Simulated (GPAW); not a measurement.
Input of a GPAW 26.7.0 run:

File run.py:

```python
from ase.eos import EquationOfState
from ase.io import Trajectory, read
from ase.units import GPa
from gpaw import GPAW, PW

atoms = read('SnSe2.xyz')

traj = Trajectory('eos.traj', 'w')
volumes, energies = [], []
for x in [0.94, 0.96, 0.98, 1.0, 1.02, 1.04, 1.06]:
    a = atoms.copy()
    a.set_cell(atoms.cell * x**(1 / 3), scale_atoms=True)
    calc = GPAW(mode=PW(600),
                xc={'name': 'optB88-vdW', 'backend': 'libvdwxc'},
                kpts={'size': (6, 6, 3), 'gamma': True},
                occupations={'name': 'fermi-dirac', 'width': 0.05},
                nbands=24,
                convergence={'density': 1e-05, 'energy': 1e-05},
                maxiter=150,
                legacy_gpaw=True,
                txt=f'eos-{x:.2f}.txt')
    a.calc = calc
    energies.append(a.get_potential_energy(force_consistent=True))
    volumes.append(a.get_volume())
    calc.write(f'eos-{x:.2f}.gpw')
    traj.write(a)
    print(f'{x:.2f} {volumes[-1]:10.4f} A^3 {energies[-1]:14.6f} eV', flush=True)

v0, e0, B = EquationOfState(volumes, energies, eos='birchmurnaghan').fit()
print(f'V0 = {v0:.4f} A^3, E0 = {e0:.6f} eV, B0 = {B / GPa:.2f} GPa')
```

File SnSe2.xyz:

```xyz
3
Lattice="3.8110000000 0.0000000000 0.0000000000 -1.9055000000 3.3004228138 0.0000000000 0.0000000000 0.0000000000 6.1360000000" Properties=species:S:1:pos:R:3 pbc="T T T"
Sn     0.0000000000      0.0000000000      0.0000000000
Se     1.9055000002      1.1001409378      4.6081360000
Se    -0.0000000002      2.2002818760      1.5278640000
```

Potentials or basis: GPAW PAW data sets (gpaw-data 1.2.1), pw.

Launch:

```bash
$ OMP_NUM_THREADS=1 python run.py
```

Problem. What does it give for the equilibrium volume?

Solution. 28.03 Å³/atom (rough: see the caveat).

Problem. What does it give for the bulk modulus at fixed shape and positions?

Solution. 55 GPa (rough).

Energy against volume, from the lowest point:
| volume (Å³/atom) | energy (meV/atom) |
| --- | --- |
| 24.182 | 119.31 |
| 24.697 | 84.69 |
| 25.212 | 56.83 |
| 25.726 | 35.04 |
| 26.241 | 18.73 |
| 26.755 | 7.25 |
| 27.270 | 0.00 |

Caveat: the minimum lies near or beyond the end of the volumes run; the cell was scaled at fixed shape and fractional positions, which overstates the stiffness of a crystal with free parameters, most of all of layers and chains; the PAW data sets were made with another functional, which shifts forces and pressure a little.

Cost: the optB88-vdW equation of state behind this (3 atoms in its input) needed 2.5 min (wall time) on one thread of Arm Neoverse V1. The host was shared with other jobs.
